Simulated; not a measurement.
**Competing spin states in MnIn$_{2}$S$_{4}$**

```
CELL_PARAMETERS angstrom
0.00000 5.35500 5.35500
5.35500 0.00000 5.35500
5.35500 5.35500 0.00000
ATOMIC_POSITIONS crystal
Mn 0.00000 0.00000 0.00000
Mn 0.25000 0.25000 0.25000
In 0.62500 0.62500 0.62500
In 0.12500 0.62500 0.62500
In 0.62500 0.62500 0.12500
In 0.62500 0.12500 0.62500
S 0.38000 0.38000 0.38000
S 0.39000 0.87000 0.87000
S 0.38000 0.38000 0.86000
S 0.87000 0.39000 0.87000
S 0.86000 0.38000 0.38000
S 0.87000 0.87000 0.87000
S 0.38000 0.86000 0.38000
S 0.87000 0.87000 0.39000
```

All energies were calculated with an electronic-structure code (PBE; 420 eV; 5×5×5 Γ-centred mesh; fermi-dirac occupations of width 0.050 eV). The atoms are fixed and numbered as listed; spin is collinear, without spin-orbit coupling.

The cycle has several fixed points for this cell. Moments (μB):

| state | Mn1 | Mn2 | other atoms together | size of the net moment a cell |
| --- | --- | --- | --- | --- |
| A | 4.04 | 4.04 | 0.52 | 10.00 |
| B | 4.03 | -4.03 | 0.00 | 0.00 |
| C | 0.00 | 0.00 | 0.00 | 0.00 |

Site moments are taken in small spheres that don't touch (radius about 0.4 of the atom's shortest bond), so those of the magnetic atoms read low, and they needn't add up to the net moment. State C was run without spin polarisation.

Question: Rank the states by energy at zero smearing.

Answer: State B (antiparallel, compensated) is lowest; A (parallel moments) lies 2.0 meV above it, C (without moments) lies 365 meV above it, all counted an atom of the cell.

Question: Compare the parallel order A with the antiparallel order B.

Answer: Between A and B the moments keep their size (4.04 against 4.03 μB in the mean), so the difference mostly measures the exchange between the flipped sites: the antiparallel order gains 14 meV for each Mn atom. The nearest flipped pair stands 4.64 Å apart. No flipped pair shares an anion, so the coupling runs over more than one atom.

Question: What does magnetism gain here?

Answer: 365 meV an atom of the cell, or 2552 meV for each Mn atom, against state C, which has none. A run without spin would miss this and give wrong energies and forces. That state isn't the paramagnet, which keeps its moments, so this is no ordering energy.

The cell is that of a Crystallography Open Database entry, unchanged.

Caveats: only orders that fit this cell and collinear spins were tried, so the true order may need a larger cell or canted moments; atoms and cell are not relaxed, and each state would relax in its own way; semilocal functionals without U often misplace the states of 3d oxides, halides and chalcogenides; the k mesh is coarse, so differences of a few meV are uncertain where a state is a metal; one start a pattern, so a lower state of the same pattern may exist.
